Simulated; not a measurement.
A plane-wave DFT run (scalar-relativistic PAW potentials unless the input names others): input and command.

```yaml
crystal:
  lattice:
    - [5.060397, -0.347238, -0.314424]
    - [-0.358554, 5.002124, 0.688146]
    - [-0.396586, 0.706599, 6.488079]
  atoms:
    - { symbol: Ag, position: [0.8809069593, 0.8800914591, 0.634265355] }
    - { symbol: Ag, position: [0.5475735464, 0.5467512629, 0.9676170618] }
    - { symbol: Ag, position: [0.2142390429, 0.2134352634, 0.300945888] }
    - { symbol: Ag, position: [0.4364507006, 0.1023206081, 0.7453778166] }
    - { symbol: Ag, position: [0.9920100386, 0.3245201338, 0.8565105376] }
    - { symbol: Ag, position: [0.7697980135, 0.4356220185, 0.4120685572] }
    - { symbol: Ag, position: [0.3253541715, 0.6578788712, 0.523172797] }
    - { symbol: Ag, position: [0.1031343167, 0.7689800485, 0.0787158023] }
    - { symbol: Ag, position: [0.6586802617, 0.9912081918, 0.1898153418] }
basis:
  ecutwfc: "20 eV"
kpoints:
  mp_grid: { grid: [7, 7, 5] }
hamiltonian:
  xc: pbe
scf:
  occupations: { method: gaussian, width: 0.1 }
  max_iter: 80
output:
  forces: true
  eigenvalues: true
  stress: true
```

```bash
dft run input.yaml --threads 2 --pin off --max-ram 5120MiB --backend cpu --events-out ev --progress --plain --runs-dir out
```

Problem. Will this input run?

Solution. The program refuses it, because of a cutoff far too low (basis.ecutwfc: 420 → "20 eV"). With the sound run's settings it is accepted.

Abridged log:
```
Error: inconsistent input (basis.ecutwfc, kpoints): the smallest per-k basis holds n_pw = 28 plane waves (k-point 37, counted from 0 among those solved) but the deck needs at least 87 band(s) per channel, and no run solves more bands than the smallest per-k basis has plane waves; raise basis.ecutwfc until the smallest per-k basis, which caps the automatic band count, holds at least 87 plane waves
```